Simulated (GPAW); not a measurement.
LiO, 2 atoms in the cell. The structure is tetragonal, space group P4/mmm (No. 123). The conventional cell has a = 2.672 Å, b = 2.672 Å, c = 2.132 Å, α = 90.00°, β = 90.00°, γ = 90.00°. O (site symmetry 4/mmm) is surrounded by 2 O at 2.13 Å and 8 Li at 2.17 Å. Around Li (site symmetry 4/mmm) lie 2 Li at 2.13 Å and 8 O at 2.17 Å. The cell comes from a database or a generator and needn't be the stable form of this composition.

- Program: GPAW 26.7.0
- Task: single point
- Functional: PBE
- Potentials or basis: GPAW PAW data sets (gpaw-data 1.2.1)
- Cutoff: 800 eV
- Basis: pw
- k mesh: 10 × 10 × 12
- Occupations: gaussian, width 0.1 eV
- Spin: no spin polarisation
- Maxiter: 150

Potentials or basis: GPAW PAW data sets (gpaw-data 1.2.1), pw.

Run with:

```sh
$ OMP_NUM_THREADS=1 python run.py
```

Hardware: 1 thread of Arm Neoverse V1, on a shared host.

How long does it take, and how much memory?

Run time: 23 s on 1 thread of Arm Neoverse V1, on a shared host, peak memory 0.16 GiB. Counts: scf iterations 9, plane waves 802, bands 11, k points 147.
